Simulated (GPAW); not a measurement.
Bi:

```xyz
1
Lattice="-1.9814 1.9814 1.9814 1.9814 -1.9814 1.9814 1.9814 1.9814 -1.9814" Properties=species:S:1:pos:R:3 pbc="T T T"
Bi    0.0000    0.0000    0.0000
```

This isn't the form of Bi at room conditions, which is rhombohedral.

* Program: GPAW 26.7.0
* Task: relaxation of cell and atoms
* Functional: revPBE
* Dispersion: D3(BJ)
* Potentials or basis: the program's PAW data sets (release 1.2.1) made for this functional
* Cutoff: 600 eV
* Basis: pw
* k mesh: 9 × 9 × 9
* Occupations: fermi-dirac, width 0.05 eV
* Spin: no spin polarisation

At the start: pressure -2.9 GPa; volume 31.12 Å³/atom.

Problem. How do energy, volume and symmetry change on relaxing?

Solution. Over 3 steps the energy falls by 15.2 meV/atom and the volume is 29.41 Å³/atom (-5.5 %); space group Im-3m (No. 229, to 0.05 Å).

Step by step:
```csv
step,energy change (eV),largest force (eV/Å),pressure (GPa),volume (Å³)
1,0.0000,0.0000,-2.92,31.12
2,-0.0106,0.0000,-1.70,30.37
3,-0.0152,0.0000,0.06,29.41
```

Final structure:
```
Bi
1.0
    -1.94450    1.94450    1.94450
     1.94450   -1.94450    1.94450
     1.94450    1.94450   -1.94450
Bi
1
Direct
  0.00000 0.00000 0.00000
```

Caveat: the real-space grid changes only in steps as the cell moves; pairwise dispersion overbinds metals, which lowers pressure and volume.

The revPBE+D3(BJ) cell relaxation behind this took 24 s on one thread of Arm Neoverse V1. The host was shared with other jobs, which can slow a run.
